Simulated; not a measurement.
The calculation used an electronic-structure code, DFT PBE, scalar-relativistic, plane waves, PAW. Cutoff 420 eV, Γ-centred meshes of about 0.25 Å⁻¹ or finer for metals and 0.3 Å⁻¹ for insulators (2π included), Gaussian smearing. Collinear spin where magnetic atoms keep a moment.

Temperature and zero-point effects are left out.

Two relaxed structures of Fe₂As:

A. (ferromagnetic moments up to 2.5 μB)

Space group P4/nmm:1 (No. 129). a = 3.672 Å, b = 3.672 Å, c = 5.770 Å, α = 90.00°, β = 90.00°, γ = 90.00°
```csv
atom,site,symmetry,x,y,z
Fe,2a,-4m2,0.0000,0.0000,0.0000
Fe,2c,4mm,0.5000,0.0000,0.6851
As,2c,4mm,0.5000,0.0000,0.2650
```

B. (ferromagnetic moments up to 2.6 μB)

Space group P4/nmm:1 (No. 129). a = 2.968 Å, b = 2.968 Å, c = 9.959 Å, α = 90.00°, β = 90.00°, γ = 90.00°
| atom | site | symmetry | x | y | z |
| --- | --- | --- | --- | --- | --- |
| Fe | 2c | 4mm | 0.5000 | 0.0000 | 0.7940 |
| Fe | 2c | 4mm | 0.5000 | 0.0000 | 0.0705 |
| As | 2c | 4mm | 0.5000 | 0.0000 | 0.3402 |

Question: Which is lower in energy, and by how much?

Answer: A is lower, by 27 meV/atom. A has the Cu2Sb type, space group P4/nmm (No. 129), 13.0 Å³/atom and no gap on its mesh; B has space group P4/nmm (No. 129), 14.6 Å³/atom and no gap. Counting As atoms around Fe (those within 1.25 times the shortest such distance or 1.15 times the sum of covalent radii; a slash parts the counts of unlike sites), A has Fe 4/5 and B has Fe 1/4. In A, Fe on a site of symmetry -4m2 has 4 As at 2.39 Å and 8 Fe at 2.58–2.60 Å; Fe on a site of symmetry 4mm has 1 As at 2.42 Å, 4 Fe at 2.58 Å and 4 As at 2.61 Å; As has 5 Fe at 2.39–2.42 Å and 4 Fe at 2.61 Å. In B, around Fe on its first site lie 4 As at 2.49 Å, 4 Fe at 2.50 Å, 1 Fe at 2.75 Å and 4 Fe at 2.97 Å; Fe on its second site is surrounded by 8 Fe at 2.50–2.53 Å, 1 As at 2.69 Å, 1 Fe at 2.75 Å and 4 Fe at 2.97 Å; As is surrounded by 4 Fe at 2.49 Å, 1 Fe at 2.69 Å and 4 As at 2.97 Å. Both come from trial cells of a structure search. A has the structure into which a cell as deposited in COD relaxes.

The k mesh leaves some 4 meV/atom of noise in the energy of each metallic cell. Weakly bound directions are ill-defined at this level, which has no dispersion term (P4/nmm at 14.6 Å³/atom), and this can change margins and order among such cells. The magnetic state reached may not be the lowest. Cells relaxed within their symmetry can be saddle points. Some candidate types were left out of the draw beforehand, so a known form may be missing.

Wall time of the runs, where recorded: PBE cell relaxation (4 runs, 6 atoms), 7.4 to 8.8 min each on one thread; PBE phonon run, 15 min on 3 threads. They ran on Intel Xeon at 2.7 GHz. Launch command of the longest: `dft run input.yaml --threads 3 --pin off --max-ram 7680MiB --backend cpu --events-out ev --progress --plain --runs-dir out`. This isn't a like-for-like benchmark. The hosts were shared with other jobs. The program was a development build.
